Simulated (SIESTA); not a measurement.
**SnS under changes of volume**

One of the cells (24.192 Å³/atom); the others are scaled copies at fixed shape and fractional positions:

```
CELL_PARAMETERS angstrom
11.20000 0.00000 0.00000
0.00000 3.98700 0.00000
0.00000 0.00000 4.33400
ATOMIC_POSITIONS crystal
Sn 0.88060 0.75000 0.88020
Sn 0.61940 0.25000 0.38020
Sn 0.38060 0.75000 0.61980
Sn 0.11940 0.25000 0.11980
S 0.14920 0.75000 0.52070
S 0.35080 0.25000 0.02070
S 0.64920 0.75000 0.97930
S 0.85080 0.25000 0.47930
```

```yaml
Program: SIESTA 5.4.2
Functional: PBE
Potentials_or_basis: unnamed code (PBE files)
Basis: DZP (energy shift 0.002 Ry)
Grid_cutoff: 500 Ry
Energy_shift: 0.002 Ry
k_mesh: 3 × 7 × 6
Occupations: fermi-dirac, width 0.05 eV
Spin: no spin polarisation
```

| volume (Å³/atom) | energy over the lowest point (meV/atom) | pressure (GPa) | gap on the mesh (eV) | largest force (eV/Å) |
| --- | --- | --- | --- | --- |
| 22.740 | 74.91 | 8.7 | 0.73 | 0.921 |
| 23.224 | 51.34 | 6.9 | 0.81 | 0.761 |
| 23.708 | 32.82 | 5.4 | 0.89 | 0.604 |
| 24.192 | 18.84 | 3.9 | 0.96 | 0.453 |
| 24.675 | ? | ? | ? | ? |
| 25.159 | 2.81 | 1.5 | 1.06 | 0.229 |
| 25.643 | 0.00 | 0.4 | 1.08 | 0.142 |

Task: What does the run at 24.675 Å³/atom give?

Result: Energy over the lowest point 8.94 meV/atom; pressure 2.6 GPa; gap on the mesh 1.02 eV; largest force 0.322 eV/Å.

Worked out: A Birch-Murnaghan fit of order 3 (a polynomial in V^(-2/3)) to the other rows has its minimum at 25.85 Å³/atom, just outside them, with B0 = V·E''(V) = 51 GPa and B' = 4.3 at fixed shape and positions, which overstates the stiffness. It gives 8.98 meV/atom at 24.675 Å³/atom, against the run's 8.94, and -dE/dV = 2.6 GPa, against 2.6. A parabola through the other rows of the gap, of slope 2.43 eV per unit of ln V there, gives 1.01 eV, against the run's 1.02.

Energies are extrapolated to zero smearing.

Caveats: semicore shells carry a single zeta, which can move pressures by several GPa and volumes by a few percent; spin-orbit coupling is left out, which moves the levels of the heavy elements; an odd mesh through Γ misses points on the zone boundary, where band edges often lie; the basis of atomic orbitals isn't converged, which shifts pressures, moduli and gaps.

Run times: 7 timed runs behind this (PBE single point; inputs of 8 atoms) needed 2.2 to 2.4 min of wall time each (median 2.3 min), on one thread of Arm Neoverse V1. Launch command of the longest: `siesta SnS.fdf > SnS.out 2>&1`. The hosts were shared with other jobs.
